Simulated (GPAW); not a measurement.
# CrAg2O2 in GPAW: single point with LDA+U

Aim: the single point of CrAg2O2 with LDA+U.

Program: GPAW 26.7.0. These are calculated values, not measurements. Logs are shortened: lines on timing, memory, paths and dates and some standing lists are left out, and cuts for length are marked. The log counts tension as positive stress, the text compression.

### 1 The cell of the first run

The cell holds a slab with vacuum, 5 atoms: a = 2.985 Å, b = 2.985 Å, c = 21.170 Å, α = 90.00°, β = 90.00°, γ = 120.00°.

### 2 Single point, LDA+U, collinear spin, ferromagnetic start (the (0 0 1) slab of CrAgO2, cut from the database cell, not relaxed)

Contents of run.py:

```python
import numpy as np
from ase.dft.bandgap import bandgap
from ase.io import read, write
from gpaw import GPAW, PW

atoms = read('POSCAR')
atoms.set_initial_magnetic_moments([0.0, 0.0, 3.0, 0.0, 0.0])

calc = GPAW(mode=PW(600),
            xc='LDA',
            kpts={'size': (10, 10, 1), 'gamma': True},
            occupations={'name': 'fermi-dirac', 'width': 0.05},
            setups={'Ag': ':d,1.0', 'Cr': 'v3:d,5.0'},
            nbands='150%',
            convergence={'density': 1e-05, 'energy': 1e-05},
            maxiter=150,
            txt='gpaw.txt')
atoms.calc = calc
energy = atoms.get_potential_energy()
forces = atoms.get_forces()
calc.write('gs.gpw')
write('result.traj', atoms)
print(f'Energy: {energy:.6f} eV')
print('Forces (eV/A):')
print(forces.round(4))
print('Moments:', calc.get_magnetic_moments().round(3))
print('Fermi level:', round(calc.get_fermi_level(), 4), 'eV')
print(f'Gap: {bandgap(calc)[0]:.4f} eV, direct: {bandgap(calc, direct=True)[0]:.4f} eV')

v = calc.get_electrostatic_potential().mean(axis=(0, 1))
z = np.arange(len(v)) * atoms.cell[2, 2] / len(v)
ef = calc.get_fermi_level()
np.savetxt('planar.dat', np.c_[z, v], fmt='%.4f')
below, above = np.interp([1.5, atoms.cell[2, 2] - 1.5], z, v) - ef
print(f'Work functions: bottom {below:.4f} eV, top {above:.4f} eV')
print('Dipole moment:', *calc.get_dipole_moment().round(5), 'e A')
```

Contents of POSCAR:

```
CrAg2O2
1.0
    2.9850018056      0.0000000000      0.0000000000
   -1.4925009028      2.5850873940      0.0000000000
    0.0000000000      0.0000000000     21.1700000000
Ag O Cr O Ag
1 1 1 1 1
Direct
    0.6666666667      0.3333333333      0.3542749173
    0.6666666667      0.3333333333      0.4521147378
    0.0000000000      0.0000000000      0.5000000000
    0.3333333333      0.6666666667      0.5478852622
    0.3333333333      0.6666666667      0.6457250827
```

Potentials or basis: the program's PAW data sets (release 1.2.1) made for this functional, newer versions, pw.

Launch:

```sh
> OMP_NUM_THREADS=1 python run.py
```

gpaw.txt:

```text
__  _  _
 | _ |_)|_||  |
 |__||  | ||/\| - 26.7.0

Input parameters:
  mode=PW(ecut=600.0),
  convergence={'density': 1e-05, 'energy': 1e-05},
  kpts=MonkhorstPack(size=(10, 10, 1), gamma=True),
  maxiter=150,
  nbands='150%',
  occupations=Occupations(name='fermi-dirac', width=0.05),
  setups={'Ag': ':d,1.0', 'Cr': 'v3:d,5.0'},
  xc=XC(name='LDA')

Diagonalizing LCAO Hamiltonian
Converting LCAO to pw mode

        Ag

        O

       Cr  O

           Ag

Atoms  # Å, Bohr magnetons
|   | symbol |         x |        y |         z |    initial magnetic moments |
|---|--------|-----------|----------|-----------|-----------------------------|
| 0 |     Ag |  1.492501 | 0.861696 |  7.500000 | ( 0.0000,  0.0000,  0.0000) |
| 1 |      O |  1.492501 | 0.861696 |  9.571269 | ( 0.0000,  0.0000,  0.0000) |
| 2 |     Cr |  0.000000 | 0.000000 | 10.585000 | ( 0.0000,  0.0000,  3.0000) |
| 3 |      O | -0.000000 | 1.723392 | 11.598731 | ( 0.0000,  0.0000,  0.0000) |
| 4 |     Ag | -0.000000 | 1.723392 | 13.670000 | ( 0.0000,  0.0000,  0.0000) |

Unit cell  # Å
| periodic |         x |        y |         z |   lengths |     angles |
|----------|-----------|----------|-----------|-----------|------------|
|      yes |  2.985002 | 0.000000 |  0.000000 |  2.985002 |  90.000000 |
|      yes | -1.492501 | 2.585087 |  0.000000 |  2.985002 |  90.000000 |
|      yes |  0.000000 | 0.000000 | 21.170000 | 21.170000 | 120.000000 |

Number of symmetries: 12
Symmetry operations  # r_c * U_cc + t_c -> r_c
|    | kind |            matrix            |
|----|------|------------------------------|
|  0 |  σ   |  1, 1, 0,  0,-1, 0,  0, 0, 1 |
|  1 |  S6  |  1, 1, 0, -1, 0, 0,  0, 0,-1 |
|  2 |  E   |  1, 0, 0,  0, 1, 0,  0, 0, 1 |
|  3 |  C2  |  1, 0, 0, -1,-1, 0,  0, 0,-1 |
|  4 |  C2  |  0, 1, 0,  1, 0, 0,  0, 0,-1 |
|  5 |  C3  |  0, 1, 0, -1,-1, 0,  0, 0, 1 |
|  6 |  S6  |  0,-1, 0,  1, 1, 0,  0, 0,-1 |
|  7 |  σ   |  0,-1, 0, -1, 0, 0,  0, 0, 1 |
|  8 |  σ   | -1, 0, 0,  1, 1, 0,  0, 0, 1 |
|  9 |  i   | -1, 0, 0,  0,-1, 0,  0, 0,-1 |
| 10 |  C3  | -1,-1, 0,  1, 0, 0,  0, 0, 1 |
| 11 |  C2  | -1,-1, 0,  0, 1, 0,  0, 0,-1 |

BZ-sampling:
  Number of BZ points: 100
  Number of IBZ points: 14

  Monkhorst-Pack size: [10, 10, 1]
  Monkhorst-Pack shift: [0.05, 0.05, 0.0]

K-points  # in reciprocal-cell coordinates
|     |                                coordinates |     weight |
|-----|--------------------------------------------|------------|
|   0 | (  0.00000000,   0.00000000,   0.00000000) | 0.01000000 |
|   1 | (  0.10000000,   0.00000000,   0.00000000) | 0.06000000 |
|   2 | (  0.20000000,  -0.10000000,   0.00000000) | 0.06000000 |
|   3 | (  0.20000000,   0.00000000,   0.00000000) | 0.06000000 |
|   4 | (  0.30000000,  -0.10000000,   0.00000000) | 0.12000000 |
|   5 | (  0.30000000,   0.00000000,   0.00000000) | 0.06000000 |
|   6 | (  0.40000000,  -0.20000000,   0.00000000) | 0.06000000 |
|   7 | (  0.40000000,  -0.10000000,   0.00000000) | 0.12000000 |
|   8 | (  0.40000000,   0.00000000,   0.00000000) | 0.06000000 |
|   9 | (  0.40000000,   0.30000000,   0.00000000) | 0.06000000 |
| ... |                                            |            |
|  13 | (  0.50000000,   0.50000000,   0.00000000) | 0.03000000 |

Plane wave coefficients: 5498
Cutoff: 600.0 eV

Spin-components: 2 (collinear spins)
Bands:           48
Projectors:      28
Spin-degeneracy: 1
Datatype:        complex128

Density:
  Valence electrons: 60.0
  Components: 2
  Grid points: [ 18  18 120]
  Charge: 0.0  # |e|

Potential:
  Grid points: [ 18  18 120]

species:
  Ag:
    name:    Silver
    Z:       47.0
    valence: 17
    core:    30
    charge:  0.0  # [|e|]
    Hubbard: {U: 1.0,  # eV
              l: 2,
              scale: True}
    compensation charges:
      type: gauss
      rc: 0.40  # [Å]
      lmax: 2
    cutoffs:
      filter: 2.35  # [Å]
      core: 2.19  # [Å]
    projectors
    | kind |    occ | energy [eV] | rcut [Å] |
    |------|--------|-------------|----------|
    |   5s |  1.000 |      -4.708 |    1.286 |
    |   4p |  6.000 |     -58.678 |    1.328 |
    |   5p |  0.000 |      -0.844 |    1.328 |
    |   4d | 10.000 |      -7.664 |    1.180 |
    |    s |        |      22.503 |    1.286 |
    |    d |        |      19.547 |    1.180 |

    Using partial waves for Ag as LCAO basis

  O:
    name:    Oxygen
    Z:       8.0
    valence: 6
    core:    2
    charge:  0.0  # [|e|]
    compensation charges:
      type: gauss
      rc: 0.21  # [Å]
      lmax: 2
    cutoffs:
      filter: 1.17  # [Å]
      core: 0.83  # [Å]
    projectors
    | kind |    occ | energy [eV] | rcut [Å] |
    |------|--------|-------------|----------|
    |   2s |  2.000 |     -23.752 |    0.688 |
    |   2p |  4.000 |      -9.195 |    0.598 |
    |    s |        |       3.459 |    0.688 |
    |    p |        |      18.016 |    0.598 |
    |    d |        |       0.000 |    0.619 |

    Using partial waves for O as LCAO basis

  Cr:
    name:    Chromium
    Z:       24.0
    valence: 14
    core:    10
    charge:  0.0  # [|e|]
    Hubbard: {U: 5.0,  # eV
              l: 2,
              scale: True}
    compensation charges:
      type: gauss
      rc: 0.32  # [Å]
      lmax: 2
    cutoffs:
      filter: 2.13  # [Å]
      core: 0.92  # [Å]
    projectors
    | kind |    occ | energy [eV] | rcut [Å] |
    |------|--------|-------------|----------|
    |   3s |  2.000 |     -73.560 |    1.058 |
    |   4s |  1.000 |      -4.191 |    1.058 |
    |   3p |  6.000 |     -45.349 |    1.217 |
    |   4p |  0.000 |      -1.079 |    1.217 |
    |   3d |  5.000 |      -3.129 |    1.111 |
    |    d |        |      24.083 |    1.111 |

    Using partial waves for Cr as LCAO basis

Reference energy: -321515.332441  # eV

eigensolver:
  PPCG
  Converge bands: occupied
  niter=2

density mixing:
  MSR1-Mixer
  Pratt-step length: 0.05
  Maximum mixing coefficient: 0.75
  Old densities: 10
  SVD Regularization: 0.005
  Good broyden scale: 1.0
  Trust region scale: 1.0
  Backstep threshold: 4.0
  History deletion threshold: 6.0
  Fourier metric: weight=20.0, sigma=0.015

occupation numbers:
  Fermi-Dirac:
    width: 0.0500  # eV

poisson solver:
  ecut: 4800.0  # eV

xc functional:
  name: None

convergence criteria:
- Maximum integral of absolute [dens]ity change: 1e-05 electrons / valence electron
- Maximum [total energy] change in last 3 cyles: 1e-05 eV / valence electron
- Maximum integral of absolute [eigenst]ate change: 4e-08 eV^2 / valence electron
maximum number of iterations: 150

SCF iterations
|iter     | |      energy | eigst |  dens |  magmom |
|---------|-|-------------|-------|-------|---------|
|iter:   1| |  -34.412007 | +0.04 |       |  +2.9839|
|iter:   2| |  -31.209139 | -1.45 | -0.89 |  +3.0367|
|iter:   3| |  -30.699373 | -1.94 | -1.12 |  +3.0318|
|iter:   4| |  -30.770072 | -1.54 | -1.20 |  +3.0056|
|iter:   5| |  -31.145305 | -2.74 | -1.38 |  +2.9680|
|iter:   6| |  -31.660490 | -2.52 | -1.51 |  +2.9118|
|iter:   7| |  -31.883631 | -2.83 | -1.83 |  +2.8506|
|iter:   8| |  -31.894644 | -3.81 | -2.40 |  +2.8356|
|iter:   9| |  -31.896184 | -4.18 | -2.53 |  +2.8229|
|iter:  10| |  -31.897618 | -4.29 | -2.74 |  +2.8089|
|iter:  11| |  -31.897802 | -5.10 | -3.02 |  +2.8055|
|iter:  12| |  -31.897854c| -4.78 | -3.23 |  +2.8000|
|iter:  13| |  -31.897849c| -6.25 | -3.78 |  +2.8029|
|iter:  14| |  -31.897843c| -7.47c| -4.27 |  +2.8044|
|iter:  15| |  -31.897838c| -7.78c| -4.62 |  +2.8056|
|iter:  16| |  -31.897836c| -7.81c| -4.93 |  +2.8061|
|iter:  17| |  -31.897836c| -8.50c| -5.51c|  +2.8062|

Converged in 17 steps
Energy contributions relative to reference atoms: (reference = -321515.332441)

Energy contributions:
  Kinetic:          35.382053
  Coulomb:         -39.904987
  Zero:              0.311004
  External:          0.000000
  Xc:              -27.678831
  Entropy:          -0.014150
  Spinorbit:         0.000000
  ----------------------------
  Free energy:     -31.904911
  Extrapolated:    -31.897836

dipole moment: (-4.826973, -8.360563, 0.000011)  # |e|*Ang

Total magnetic moment: (0.000000, 0.000000, 2.806188)

Local magnetic moments
|        x |        y |         z |
|----------|----------|-----------|
| 0.000000 | 0.000000 | -0.024730 |  # Ag   0
| 0.000000 | 0.000000 | -0.047673 |  # O    1
| 0.000000 | 0.000000 |  2.882473 |  # Cr   2
| 0.000000 | 0.000000 | -0.047673 |  # O    3
| 0.000000 | 0.000000 | -0.024730 |  # Ag   4

Fermi level: -0.482
Eigenvalues  # (at kpt = [0.000, 0.000, 0.000])
| band index |      eig [eV] | occ [0-1] |      eig [eV] | occ [0-1] |
|------------|---------------|-----------|---------------|-----------|
|          0 |       -72.510 |     1.000 |       -69.452 |     1.000 |
|        ... |               |           |               |           |
|         24 |        -3.843 |     1.000 |        -3.295 |     1.000 |
|         25 |        -3.843 |     1.000 |        -3.295 |     1.000 |
|         26 |        -3.673 |     1.000 |        -1.953 |     1.000 |
|         27 |        -3.235 |     1.000 |        -1.953 |     1.000 |
|         28 |        -3.232 |     1.000 |        -1.835 |     1.000 |
|         29 |        -1.909 |     1.000 |        -1.188 |     1.000 |
|         30 |        -1.909 |     1.000 |         3.193 |     0.000 |
|         31 |        -1.200 |     1.000 |         3.891 |     0.000 |
|         32 |        -1.103 |     1.000 |         4.013 |     0.000 |
|         33 |         3.147 |     0.000 |         4.014 |     0.000 |
|         34 |         3.456 |     0.000 |         4.506 |     0.000 |
|         35 |         3.458 |     0.000 |         4.873 |     0.000 |
|         36 |         3.929 |     0.000 |         5.524 |     0.000 |
|         37 |         4.724 |     0.000 |         5.699 |     0.000 |
|         38 |         5.515 |     0.000 |         5.699 |     0.000 |
|        ... |               |           |               |           |
|         47 |        16.936 |     0.000 |        17.076 |     0.000 |

No gap
No difference between direct/indirect transitions

Forces  # eV/Ang
|        x |        y |        z |
|----------|----------|----------|
| -0.00000 |  0.00000 | -0.58882 |  # Ag   0
|  0.00000 | -0.00000 |  0.98266 |  # O    1
|  0.00000 |  0.00000 |  0.00000 |  # Cr   2
| -0.00000 | -0.00000 | -0.98266 |  # O    3
|  0.00000 |  0.00000 |  0.58882 |  # Ag   4

# Writing to gs.gpw (mode='')
```

It took 2.4 min on 1 thread of Intel Xeon Platinum 8559C (Emerald Rapids), shared host; peak memory 0.36 GiB.

What came out:

```
Free energy                     : -31.9049 eV
Largest force                   : 0.983 eV/Å
Band gap on the k mesh          : none (metal or under the smearing width)
Net moment                      : 2.81 μB per cell
Site moments                    : Ag -0.02; O -0.05; Cr +2.88 μB
Dipole across the slab          : 0.00 e·Å
Work function of the upper face : 5.35 eV
Work function of the lower face : 5.35 eV
```

Forces in eV/Å, atoms in the order of the input:
```
Ag   0.000  0.000 -0.589
O    0.000  0.000  0.983
Cr   0.000  0.000  0.000
O    0.000  0.000 -0.983
Ag   0.000  0.000  0.589
```

Caveat: these data sets are soft for forces on short bonds; there is no dipole correction.
